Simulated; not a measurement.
InPd under changes of volume

One of the cells (17.513 Å³/atom); the others are scaled copies at fixed shape and fractional positions:

```
In Pd
1.0
     3.27188    0.00000    0.00000
     0.00000    3.27188    0.00000
     0.00000    0.00000    3.27188
In Pd
1 1
Direct
  0.00000 0.00000 0.00000
  0.50000 0.50000 0.50000
```

The cell comes from a database or a generator and needn't be the stable form of this composition.

- Program: an electronic-structure code
- Functional: r2SCAN
- Potentials or basis: all-electron LAPW, scalar-relativistic
- Cutoff: 250 eV (chosen from the basis error)
- Basis error allowed: 0.001 eV/atom
- k mesh: 8 × 8 × 8
- Occupations: fermi-dirac, width 0.05 eV
- Spin: no spin polarisation

```tsv
volume (Å³/atom)	energy over the lowest point (meV/atom)	pressure (GPa)
16.462	25.70	9.0
16.813	10.08	5.4
17.163	1.81	2.3
17.513	0.00	-0.5
17.863	?	?
18.214	12.79	-5.1
18.564	26.09	-7.0
```

Problem. What does the run at 17.863 Å³/atom give?

Solution. Energy over the lowest point 3.89 meV/atom; pressure -3.0 GPa.

Worked out: A Birch-Murnaghan fit of order 3 (a polynomial in V^(-2/3)) to the other rows has its minimum at 17.44 Å³/atom with B0 = V·E''(V) = 133 GPa and B' = 5.3. It gives 3.87 meV/atom at 17.863 Å³/atom, against the run's 3.89, and -dE/dV = -3.0 GPa, against -3.0.

Energies are extrapolated to zero smearing.

The runs don't all hold the same shells in valence.

Run times: 7 timed runs behind this (r2SCAN single point; inputs of 2 atoms) needed 24 to 26 s of wall time each (median 26 s), on one thread of Arm Neoverse N1. Launch command: `dft run input.yaml --threads 1 --pin off --max-ram 3072MiB --backend cpu --events-out ev --progress --plain --runs-dir out`. The hosts were shared, so the times are rough. The program was a development build.
